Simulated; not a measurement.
Crystal: EuNiGe3.

```
CELL_PARAMETERS angstrom
-2.16576 2.16576 4.90648
2.16576 -2.16576 4.90648
2.16576 2.16576 -4.90648
ATOMIC_POSITIONS crystal
Eu 0.00163 0.00163 0.00000
Ge 0.58318 0.58318 0.00000
Ge 0.74737 0.24737 0.50000
Ge 0.24737 0.74737 0.50000
Ni 0.34594 0.34594 0.00000
```

The cell is a database's computed one.

Base run:

```yaml
Program: an electronic-structure code
Functional: BLYP
Potentials_or_basis: built-in PAW
Cutoff: "420 eV (not typed: the program's choice for these potentials)"
k_mesh: 9 × 9 × 9
Occupations: fermi-dirac, width 0.05 eV
Spin: collinear spin, ferromagnetic start
Starting_moments: "[7.0, 0.0, 0.0, 0.0, 1.0] μB"
```

Its results: band gap on the k mesh none (metal or under the smearing width); pressure 7.6 GPa; net moment 6.76 μB per cell; site moments Eu +6.70; Ge -0.01; Ni -0.02 μB; largest force 0.146 eV/Å.

**Question.** The run is repeated on the same cell with these changes: functional from BLYP to PBEsol. What comes out?

**Answer.** Band gap on the k mesh none (metal or under the smearing width); pressure -2.7 GPa; net moment 6.75 μB per cell; site moments Eu +6.67; Ge -0.01; Ni -0.02 μB; largest force 0.171 eV/Å.

PBEsol binds more tightly than BLYP, so the same cell stands under less pressure.

Caveats: spin-orbit coupling is left out, which moves the levels of the heavy elements; without U or exact exchange the f levels are misplaced, which can close gaps and shift moments and volumes; the PAW data sets come from PBE, with cores solved anew for the run's functional, which leaves a small shift of forces and pressure.

Wall-clock times with 5 atoms in the input: PBEsol band structure, 1.9 min; BLYP band structure, 2 min. They ran on 2 threads of Arm Neoverse V2. Launch command: `dft run input.yaml --threads 2 --pin off --max-ram 5120MiB --backend cpu --events-out ev --progress --plain --runs-dir out`. Each time covers all that its run computed. The hosts were shared, so the times are rough. The program was a development build.
